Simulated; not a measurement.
I:

```
I
1.0
     0.00000    2.36560    3.90984
     2.19225    0.00000    3.90984
     2.19225    2.36560    0.00000
I
1
Cartesian
  0.0000 0.0000 0.0000
```

```yaml
Program: an electronic-structure code
Task: relaxation of cell and atoms
Functional: exchange-only PBE
Potentials_or_basis: built-in PAW
Cutoff: "420 eV (not typed: the program's choice for these potentials)"
k_mesh: 9 × 9 × 9
Occupations: fermi-dirac, width 0.05 eV
Spin: no spin polarisation
```

At the start: volume 40.55 Å³/atom.

**Question.** How do energy, volume and symmetry change on relaxing?

**Answer.** It ends after 19 steps and the volume is 69.55 Å³/atom (+71.5 %); space group I4/mmm (No. 139, to 0.05 Å).

Step by step:
| step | energy change (eV) | largest force (eV/Å) | volume (Å³) |
| --- | --- | --- | --- |
| 1 | 0.0000 | 0.0000 | 40.55 |
| 2 | -0.1512 | 0.0000 | 46.30 |
| 3 | -0.1979 | 0.0000 | 50.54 |
| 4 | -0.2169 | 0.0000 | 54.15 |
| 5 | -0.2199 | 0.0000 | 56.04 |
| 6 | -0.2206 | 0.0000 | 55.41 |
| 7 | -0.2207 | 0.0000 | 55.38 |
| 8 | -0.2207 | 0.0000 | 55.36 |
| 9 | -0.2319 | 0.0000 | 55.36 |
| 10 | -0.2419 | 0.0000 | 57.95 |
| 11 | -0.2480 | 0.0000 | 60.46 |
| 12 | -0.2511 | 0.0000 | 62.84 |
| 13 | -0.2512 | 0.0000 | 63.91 |
| 14 | -0.2513 | 0.0000 | 63.60 |
| 15 | -0.2539 | 0.0000 | 63.60 |
| 16 | -0.2552 | 0.0000 | 64.92 |
| 17 | -0.2567 | 0.0000 | 67.23 |
| 18 | -0.2573 | 0.0000 | 69.55 |
| 19 | -0.2579 | 0.0000 | 69.55 |

Final structure:
```xyz
1
Lattice="0.0000 2.4643 5.7193 2.4673 0.0000 5.7193 2.4673 2.4643 0.0000" Properties=species:S:1:pos:R:3 pbc="T T T"
I     0.0000    0.0000    0.0000
```

Caveat: the volume moved by over 15 %; the plane-wave basis is chosen anew once the cell has moved, so the energies of steps on either side of that aren't comparable; the PAW data sets come from PBE, with cores solved anew for the run's functional, which leaves a small shift of forces and pressure.

Time and hardware: the run behind this took 27 s of wall time on 2 threads of AMD EPYC 7B13 (Zen 3), with a peak memory of 0.52 GiB. Launch command: `dft run input.yaml --threads 2 --pin off --max-ram 5120MiB --backend cpu --events-out ev --progress --plain --runs-dir out`. The host was shared, and the program was a development build.
